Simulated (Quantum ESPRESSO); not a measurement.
Runs of Quantum ESPRESSO 7.5 on SiC (Moissanite 3C). Symmetry: F-43m, No. 216, cubic system. Conventional cell: a = 4.358 Å, b = 4.358 Å, c = 4.358 Å, α = 90.00°, β = 90.00°, γ = 90.00°. Around Si (site symmetry -43m) lie 4 C at 1.89 Å. Around C (site symmetry -43m) lie 4 Si at 1.89 Å. 

```csv
task,level,potentials or basis,spin,cell,k mesh,cutoff (eV),smearing,mixing beta,form of the LDA correlation,gap on the mesh (eV),pressure (GPa),V0 of scaled cells (Å³/atom),B0 (GPa)
real-space fields,BLYP+D3,PseudoDojo 0.4 FR PBE standard,"non-collinear, ferromagnetic start, SOC","atoms moved at random, drawn with an rms of 0.1 Å",7 × 7 × 7,1116,gaussian 0.1 eV,0.3,-,1.03,13.7,-,-
band structure,LDA,PseudoDojo 0.4.1 SR LDA stringent,off,as given,10 × 10 × 10,1116,fermi-dirac 0.05 eV,0.5,PW92,(b),-5.0,-,-
equation of state,PBEsol,GBRV 1.5 PBEsol,off,as given,10 × 10 × 10,612,fermi-dirac 0.05 eV,0.5,-,-,-,10.34,221
equation of state,PBE+D3(BJ),SSSP 1.3 efficiency PBE,off,as given,10 × 10 × 10,748,fermi-dirac 0.025 eV,0.5,-,-,-,10.32,221
equation of state,BEEF-vdW,PseudoDojo 0.4.1 SR PBE standard,off,as given,10 × 10 × 10,1116,fermi-dirac 0.05 eV,0.5,-,-,-,10.38,(a)
```

Problem. Fill in the values left out.

Solution. (a) 214; (b) 1.33.

Caveats: the potentials were made for another functional, which shifts forces and pressure (some runs); non-collinear GGA energies in this program can be off by tens of meV an atom and hang on the start (some runs); an odd mesh through Γ misses points on the zone boundary, where band edges often lie (some runs).

Run times: 5 timed runs behind this (inputs of 2 atoms) took 24 s to 11 min of wall time each (median 87 s), on one thread of Arm Neoverse V1. For example: LDA band structure, 24 s; PBEsol equation of state, 41 s; PBE+D3(BJ) equation of state, 87 s; BEEF-vdW equation of state, 8.3 min. Each time covers all that its run computed. The hosts were shared, so the times are rough.
